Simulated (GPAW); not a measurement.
A run of GPAW 26.7.0 is set up as follows.

File run.py:

```python
from ase.dft.bandgap import bandgap
from ase.io import read, write
from gpaw import GPAW, PW

atoms = read('POSCAR')

calc = GPAW(mode=PW(800),
            xc={'name': 'vdW-DF2', 'backend': 'libvdwxc'},
            kpts={'size': (9, 9, 9), 'gamma': True},
            occupations={'name': 'fermi-dirac', 'width': 0.05},
            nbands=24,
            convergence={'density': 1e-05, 'energy': 1e-05},
            maxiter=150,
            txt='gpaw.txt')
atoms.calc = calc
energy = atoms.get_potential_energy()
forces = atoms.get_forces()
calc.write('gs.gpw')
write('result.traj', atoms)
print(f'Energy: {energy:.6f} eV')
print('Forces (eV/A):')
print(forces.round(4))
print('Fermi level:', round(calc.get_fermi_level(), 4), 'eV')
print(f'Gap: {bandgap(calc)[0]:.4f} eV, direct: {bandgap(calc, direct=True)[0]:.4f} eV')

path = atoms.cell.bandpath('GXWKGLUWLK,UX', npoints=80, eps=1e-4)
bs_calc = calc.fixed_density(kpts=path, symmetry='off', nbands=35,
                             convergence={'bands': 'CBM+6.0', 'eigenstates': 1e-6}, txt='bands.txt')
bs = bs_calc.band_structure()
bs.write('bs.json')
print(f'Gap on the path: {bandgap(bs_calc)[0]:.4f} eV')
```

Contents of POSCAR:

```
ZrO2
1.0
    0.0000000000      2.5450727058      2.5450727058
    2.5450727058      0.0000000000      2.5450727058
    2.5450727058      2.5450727058      0.0000000000
Zr O
1 2
Direct
    0.0000000000      0.0000000000      0.0000000000
    0.7500000000      0.7500000000      0.7500000000
    0.2500000000      0.2500000000      0.2500000000
```

Potentials or basis: GPAW PAW data sets (gpaw-data 1.2.1), pw.

Launch:

```bash
$ OMP_NUM_THREADS=1 python run.py
```

(1) What does it give for the band gap along the path?

(2) What does it give for the band gap on the k mesh?

## Answers

(1) 3.49 eV, indirect (least direct gap 3.89 eV).

(2) 3.54 eV, indirect (least direct gap 4.01 eV).

Caveat: the PAW data sets were made with another functional, which shifts forces and pressure a little.

Time and hardware: a run of the vdW-DF2 band structure behind this (3 atoms in its input) took 39 s (wall time) on one thread of Intel Xeon 6975P-C (Granite Rapids). The host was shared with other jobs, which can slow a run.
